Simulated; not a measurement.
Computed with DFT PBE, scalar-relativistic, plane waves, PAW. Settings: cutoff 420 eV, Γ-centred meshes spaced at most about 0.3 Å⁻¹, and about 0.25 Å⁻¹ or finer for metals (2π included), Gaussian smearing. No spin polarisation.

These are static total energies at zero pressure.

Problem. Which of these relaxed structures of MoIr₃ is the lowest in energy?
A.

```
Mo Ir
1.0
     2.19651    1.26815    3.65160
    -2.19651    1.26815    3.65160
     0.00000   -2.53631    3.65160
Mo Ir
1 3
Direct
  0.00000 0.00000 0.00000
  0.73793 0.73793 0.73793
  0.26207 0.26207 0.26207
  0.50000 0.50000 0.50000
```

B.

```
Mo Ir
1.0
     3.88643    0.00000    0.00000
     0.00000    3.88643    0.00000
     0.00000    0.00000    3.88643
Mo Ir
1 3
Direct
  0.00000 0.00000 0.00000
  0.00000 0.50000 0.50000
  0.50000 0.00000 0.50000
  0.50000 0.50000 0.00000
```

Solution. B. The other, A, lies 0.58 eV/atom higher. Forms: B Cu3Au (L1_2) type, Pm-3m; A R-3m. Counting all near atoms (those within 1.25 times the shortest distance at each site; a plus sign parts nearer from farther groups; a slash parts the counts of unlike sites): B has Mo 12, Ir 12; A has Mo 14, Ir 11/8+6. Both come from invented guesses. The lowest form computed isn't among them: it has the Ni3Sn (D0_19) type, space group P6_3/mmc (No. 194), 14.6 Å³/atom, is reached from a cell as deposited in COD and lies 67 meV/atom below the best shown.

Spin–orbit coupling, which can matter for Ir, is left out. Cells relaxed within their symmetry can be saddle points. Some types were kept out of the candidates beforehand, so the set may lack a known form.
